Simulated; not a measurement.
# SrMn2P2 (P-3m1): single point with PBE

Aim: the single point of SrMn2P2 with PBE.

All numbers are computed with an electronic-structure code; they aren't measurements. Logs are shortened: lines on timing, memory, paths and dates and some standing lists are left out, and cuts for length are marked.

**1. The crystal as given**

It takes space group P-3m1 (No. 164, trigonal). Conventional cell: a = 3.852 Å, b = 3.852 Å, c = 7.126 Å, α = 90.00°, β = 90.00°, γ = 120.00°. Around Sr (site symmetry -3m) lie 6 P at 3.06 Å. Mn (site symmetry 3m) is surrounded by 4 P at 2.27 to 2.32 Å. Around P (site symmetry 3m) lie 4 Mn at 2.27 to 2.32 Å.

The cell is a database's computed one.

**2. Single point, PBE, collinear spin, ferromagnetic start**

input.yaml

```yaml
crystal:
  lattice:
    - [3.8517263772, 0.0, 0.0]
    - [-1.9258631886, 3.3356928911, 0.0]
    - [0.0, 0.0, 7.125747]
  atoms:
    - { symbol: Sr, position: [0.0, 0.0, 0.0] }
    - { symbol: Mn, position: [0.3333333333, 0.6666666667, 0.612226], spin: 4.0 }
    - { symbol: Mn, position: [0.6666666667, 0.3333333333, 0.387774], spin: 4.0 }
    - { symbol: P, position: [0.3333333333, 0.6666666667, 0.294059] }
    - { symbol: P, position: [0.6666666667, 0.3333333333, 0.705941] }
hamiltonian:
  xc: pbe
  pseudopotentials: { kind: paw }
magnetization:
  spin_polarized: true
kpoints:
  mp_grid: { grid: [14, 14, 7] }
scf:
  occupations: { method: fermi_dirac, width: 0.05 }
output:
  forces: true
  stress: true
  eigenvalues: true
  write_density: true
  write_potential: true
  elf: true
  volumetric_format: npy
```

Potentials or basis: built-in PAW.

Launch:

```sh
$ dft run input.yaml --threads 2 --pin off --max-ram 5120MiB --backend cpu --events-out ev --progress --plain --runs-dir out
```

What it wrote:

```text
Warning: RAYON_NUM_THREADS=2 ignored (pool sized by the plan → 2); use --threads N
Engine: dft, aarch64-unknown-linux-gnu
Pseudopotentials: kind: paw
Pseudopotential: Sr, paw, valence charge 10, recommended cutoff 420 eV (normal), Sr.paw
Pseudopotential: Mn, paw, valence charge 15, recommended cutoff 420 eV (normal), Mn.paw
Pseudopotential: P, paw, valence charge 5, recommended cutoff 420 eV (normal), P.paw
Functional definition: PBE
  parameter kappa = 0.804
  parameter beta = 0.06672455060314922
  exchange = pbe_x(kappa = kappa, mu = beta*pi^2/3)
  correlation = pbe_c(beta = beta)
Crystal: 5 atoms, lattice volume = 91.553 Å³
Basis set: ecut = 420 eV, 1811 PW (Γ), exchange–correlation on 54×54×96 points (8 copies of the dense FFT grid, shifted against one another)
Bands: 35, of which v1, the nominal top of the filled ones, is band 25 counted from 1 (24 counted from 0)
Symmetry: 12 space group operations
Space group: P-3m1 (ITA 164), of the structure as read, at distance tolerance 4.5e-5 Å
Magnetic group: BNS 164.85 (UNI 1315), of the structure as read, at distance tolerance 4.5e-5 Å
k-points: 144 of 1372
Non-local potential: Sr, projectors of the file, l = 0: 3, l = 1: 2, l = 2: 2
Non-local potential: Mn, projectors of the file, l = 0: 3, l = 1: 2, l = 2: 3, l = 3: 1
Non-local potential: P, projectors of the file, l = 0: 2, l = 1: 2, l = 2: 2
PAW form: soft (Blöchl's): semilocal exchange-correlation on the pseudo side does not see the compensation charge
PAW one-centre angular grid: Sr, 110 points (default); XC on 64 Gauss nodes
PAW one-centre angular grid: Mn, 590 points (default); XC on 64 Gauss nodes
PAW one-centre angular grid: P, 110 points (default); XC on 64 Gauss nodes
Initial density: superposition of atomic densities (chi_scale 0.1, normalization cell, long waves kept (reshape's long-wave potential 0.15 eV rms))
Starting moments: Σ|m| = 8 μB on 2 of 5 sites
Initial wavefunctions: pseudopotential atomic-orbital guess
Functional: x = pbe(κ = 0.804, μ = 0.2195149727645171), c = pbe(β = 0.06672455060314922)
SCF iter   1: F=—  HF=-12858.448883 eV  |F-HF|=—  |Δ(HF+E_count)|=         —  Δρ=1.20e-1 (↑1.20e-1 ↓6.05e-2)  dr2=1.10e1  dr2_m=6.45e0  M=4.080 μB ∫|m|=4.732 μB  β_m=0.30  ethr=3.10e-3  ⟨swp⟩=9.3  Hψ=54958  notcnv=0  defer=4
Mixer restart at iter 1: flushing history
preconditioner: auto → Kerker (q_TF=auto, 2.467 Å⁻¹)  [metal: Δε(μ)=0.002 eV  Ē_g=9.446 eV  σ=0.050 eV  W_gap=0.01  n_scr=22 (ndim 8)  ℏωp=22.0 eV  f_vac=0.000  D(μ)=3.91/eV (n_scr^D=36)]
spin=Collinear: Kerker preconditioning applied to the charge; magnetization (m = ρ↑ − ρ↓) channel mixes plain (no charge-response kernel on spin).
SCF iter   2: F=—  HF=-12855.562599 eV  |F-HF|=—  |Δ(HF+E_count)|=    2.89e0  Δρ=4.60e-2 (↑4.60e-2 ↓4.60e-2)  dr2=2.88e0  dr2_m=1.61e0  M=4.682 μB ∫|m|=5.313 μB  β_m=0.41  ethr=3.10e-3  ⟨swp⟩=3.4  Hψ=20151  notcnv=0  defer=735
SCF iter   3: F=—  HF=-12855.923999 eV  |F-HF|=—  |Δ(HF+E_count)|=   3.61e-1  Δρ=3.09e-2 (↑2.52e-2 ↓3.09e-2)  dr2=6.49e-1  dr2_m=6.09e-1  M=4.453 μB ∫|m|=5.089 μB  β_m=0.61  ethr=3.10e-3  ⟨swp⟩=2.4  Hψ=13816  notcnv=0  defer=740
SCF iter   4: F=—  HF=-12856.520487 eV  |F-HF|=—  |Δ(HF+E_count)|=   5.96e-1  Δρ=6.42e-3 (↑4.73e-3 ↓6.42e-3)  dr2=2.69e-1  dr2_m=4.67e-3  M=4.194 μB ∫|m|=4.800 μB  β_m=0.80  ethr=1.30e-3  ⟨swp⟩=3.5  Hψ=18727  notcnv=0  defer=740
SCF iter   5: F=—  HF=-12856.469769 eV  |F-HF|=—  |Δ(HF+E_count)|=         —  Δρ=5.06e-3 (↑5.06e-3 ↓1.59e-3)  dr2=2.13e-2  dr2_m=5.37e-3  M=4.140 μB ∫|m|=4.716 μB  β_m=0.80  ethr=5.38e-4  ⟨swp⟩=2.8  Hψ=15407  notcnv=0  defer=742
Mixer restart at iter 5: flushing history
SCF iter   6: F=—  HF=-12856.477023 eV  |F-HF|=—  |Δ(HF+E_count)|=   7.25e-3  Δρ=2.64e-3 (↑2.64e-3 ↓8.28e-4)  dr2=1.08e-2  dr2_m=1.04e-3  M=4.195 μB ∫|m|=4.764 μB  β_m=0.69  ethr=4.26e-5  ⟨swp⟩=2.4  Hψ=20220  notcnv=0  defer=716
SCF iter   7: F=—  HF=-12856.473636 eV  |F-HF|=—  |Δ(HF+E_count)|=   3.39e-3  Δρ=1.53e-3 (↑1.53e-3 ↓6.98e-4)  dr2=3.87e-3  dr2_m=2.20e-4  M=4.164 μB ∫|m|=4.733 μB  β_m=0.76  ethr=2.16e-5  ⟨swp⟩=2.2  Hψ=17973  notcnv=0  defer=716
SCF iter   8: F=—  HF=-12856.474164 eV  |F-HF|=—  |Δ(HF+E_count)|=   5.28e-4  Δρ=4.05e-4 (↑4.05e-4 ↓2.77e-4)  dr2=5.25e-4  dr2_m=1.83e-5  M=4.176 μB ∫|m|=4.743 μB  β_m=0.88  ethr=7.73e-6  ⟨swp⟩=2.0  Hψ=14294  notcnv=0  defer=717
SCF iter   9: F=—  HF=-12856.474263 eV  |F-HF|=—  |Δ(HF+E_count)|=   9.94e-5  Δρ=1.20e-4 (↑1.09e-4 ↓1.20e-4)  dr2=8.84e-5  dr2_m=7.68e-7  M=4.179 μB ∫|m|=4.746 μB  β_m=0.94  ethr=1.05e-6  ⟨swp⟩=2.1  Hψ=12801  notcnv=0  defer=717
SCF iter  10: F=—  HF=-12856.474286 eV  |F-HF|=—  |Δ(HF+E_count)|=   2.23e-5  Δρ=2.90e-5 (↑2.88e-5 ↓2.90e-5)  dr2=5.09e-6  dr2_m=6.04e-8  M=4.179 μB ∫|m|=4.746 μB  β_m=0.97  ethr=1.77e-7  ⟨swp⟩=2.2  Hψ=12985  notcnv=0  defer=718
SCF iter  11: F=—  HF=-12856.474287 eV  |F-HF|=—  |Δ(HF+E_count)|=   1.50e-6  Δρ=2.10e-5 (↑2.10e-5 ↓1.05e-5)  dr2=1.25e-6  dr2_m=2.74e-8  M=4.179 μB ∫|m|=4.746 μB  β_m=0.99  ethr=1.02e-8  ⟨swp⟩=2.0  Hψ=13771  notcnv=0  defer=718
SCF iter  12: F=—  HF=-12856.474287 eV  |F-HF|=—  |Δ(HF+E_count)|=   7.69e-8  Δρ=8.67e-6 (↑8.67e-6 ↓4.23e-6)  dr2=2.00e-7  dr2_m=4.72e-9  M=4.179 μB ∫|m|=4.746 μB  β_m=0.96  ethr=2.50e-9  ⟨swp⟩=2.1  Hψ=11941  notcnv=0  defer=718
SCF iter  13: F=—  HF=-12856.474287 eV  |F-HF|=—  |Δ(HF+E_count)|=   1.84e-8  Δρ=6.42e-7 (↑6.42e-7 ↓6.32e-7)  dr2=1.54e-9  dr2_m=1.98e-11  M=4.179 μB ∫|m|=4.746 μB  β_m=0.98  ethr=4.00e-10  ⟨swp⟩=2.1  Hψ=13005  notcnv=0  defer=718
SCF iter  14: F=-12856.474287 eV  HF=-12856.474287 eV  |F-HF|=4.18e-11  |Δ(HF+E_count)|=  9.19e-10  Δρ=1.92e-7 (↑1.92e-7 ↓1.92e-7)  dr2=1.57e-10  dr2_m=3.52e-12  M=4.179 μB ∫|m|=4.746 μB  ethr=3.07e-12  ⟨swp⟩=15.4  Hψ=76200  notcnv=0
SCF 1 converged in 14 iterations: F = -12856.474287 eV  dr2 = 1.57e-10
SCF converged after 14 iterations
Magnetization: 4.1793 μB (27.0896 up, 22.9104 down)
Absolute magnetization: 4.7466 μB (∫|ρ↑−ρ↓|, with the PAW one-centre terms)
Spin contamination: 0.1535 ħ² per cell (⟨S²⟩ above its minimum at these occupations)
Per-site moments (μB) at R_I (Å): [(0.00143848686333624, 1.2603832548045872), (1.9971054391468261, 0.9352107376214625), (1.9971054391468257, 0.9352107376214625), (-0.08635053651531584, 0.9352107376214625), (-0.08635053651531653, 0.9352107376214625)]
Free energy (F): -12856.474287 eV
Harris-Foulkes:  -12856.474287 eV  (|F-HF|=4.18e-11)
Internal energy: -12856.446162 eV  (E = F + TS)
E sigma→0 (E₀):  -12856.460225 eV
Entropy (-TS):   -0.028125 eV (-5.625 meV/atom)
Fermi energy:    10.946199 eV
--- Per-component energies (eV) ---
  E_band       = -611.331267
  E_kinetic    = 1004.302107
  E_local      = -6413.864566  (includes V_loc(G=0)·N_el)
  E_nonlocal   = 752.637583
  E_hartree    = 2639.785514
  E_xc         = -527.096249
  E_vxc        = -579.225397  (∫ρ·V_xc dr)
  E_paw        = -6434.316870  (= ΣΔE_a)
  E_vpaw       = -654.751508  (= ΣTr[D̂ρ^β])
  E_aug_tail   = -0.000014  (compensation charges beyond the density's cutoff)
  E_ewald      = -3877.893667
  E_smearing   = -0.028125  (= −TS)
  E_closure    = 0.000000  (closes the sum)
  Σ components = -12856.474287   (vs F -12856.474287, Δ=0.00e0)
--- Forces (eV/Å), atoms counted from 1 ---
  atom   1  Sr    -0.00000000     0.00000000     0.00000000
  atom   2  Mn     0.00000000    -0.00000000    -0.05215961
  atom   3  Mn     0.00000000     0.00000000     0.05215961
  atom   4  P      0.00000000    -0.00000000     0.01203148
  atom   5  P      0.00000000     0.00000000    -0.01203148
  max |Σ_I F_I| component: 5.20e-18 eV/Å
--- Stress (GPa, compression-positive) ---
       -0.362659      -0.000000       0.000000
       -0.000000      -0.362659       0.000000
        0.000000       0.000000      -0.336555
  P = ⅓ Tr σ = -0.3540 GPa (-3.540 kbar)
--- Band table (eV; the first three rows and the last of 288) ---
  k-point 0 ↑: bands = ["-69.1734", "-69.1511", "-38.0204", "-38.0204", "-37.9607", "-37.9607", "-37.8227", "-37.7626", "-23.9802", "-6.1943", "-5.8953", "-5.8953", "-0.8895", "0.5353", "6.0181", "7.0060", "7.0060", "7.0956", "7.2895", "7.2895", "9.0685", "9.0685", "9.5957", "10.1402", "10.1402", "12.3360", "12.3360", "12.3931", "13.1843", "13.5735", "13.5735", "14.5941", "15.0637", "15.0637", "15.4057"]
  k-point 1 ↑: bands = ["-69.1734", "-69.1511", "-38.0204", "-38.0204", "-37.9607", "-37.9607", "-37.8227", "-37.7626", "-23.9802", "-6.1962", "-5.8953", "-5.8953", "-0.8414", "0.4686", "6.0475", "6.9937", "6.9937", "7.1244", "7.3024", "7.3024", "9.0808", "9.0808", "9.5958", "10.1276", "10.1276", "11.9965", "12.3616", "12.3616", "13.4391", "13.4391", "13.6327", "14.6719", "15.1069", "15.1069", "15.3898"]
  k-point 2 ↑: bands = ["-69.1734", "-69.1511", "-38.0204", "-38.0204", "-37.9607", "-37.9607", "-37.8227", "-37.7626", "-23.9802", "-6.2005", "-5.8954", "-5.8954", "-0.7129", "0.2992", "6.1099", "6.9692", "6.9692", "7.1957", "7.3283", "7.3283", "9.1090", "9.1090", "9.5980", "10.0988", "10.0988", "11.4963", "12.4370", "12.4370", "13.1715", "13.1715", "14.1980", "14.9734", "15.1098", "15.1098", "15.2525"]
  k-point 143 ↓: bands = ["-66.8622", "-66.8602", "-35.7750", "-35.7710", "-35.6778", "-35.6208", "-35.6145", "-35.5883", "-23.9334", "-6.2835", "-6.2030", "-6.0257", "0.6264", "0.7561", "6.5365", "6.5903", "7.1821", "7.3539", "8.1212", "8.1702", "9.8424", "10.3160", "10.6962", "10.7740", "11.4046", "11.9123", "11.9645", "12.5793", "12.6898", "13.5012", "14.5883", "14.9028", "16.7396", "17.3267", "17.7858"]
```

It took 44 s on 2 threads of Arm Neoverse V2, shared host; peak memory 0.84 GiB.

Results:

* Free energy: -12856.4743 eV
* Pressure: -0.4 GPa
* Largest force: 0.052 eV/Å
* Band gap on the k mesh: none (metal or under the smearing width)
* Net moment: 4.18 μB per cell
* Absolute moment: 4.75 μB per cell
* Site moments: Sr +0.00; Mn +2.00; P -0.09 μB

Forces on the atoms (eV/Å):
```
Sr   0.000  0.000  0.000
Mn   0.000  0.000 -0.052
Mn   0.000  0.000  0.052
P    0.000  0.000  0.012
P    0.000  0.000 -0.012
```

Caveat: only a ferromagnetic start was run, and an antiferromagnetic order may lie lower in energy.

**3. Comparison with measurements**

Step 2. The gap isn't set beside the measured one, since this odd mesh misses points on the zone boundary.
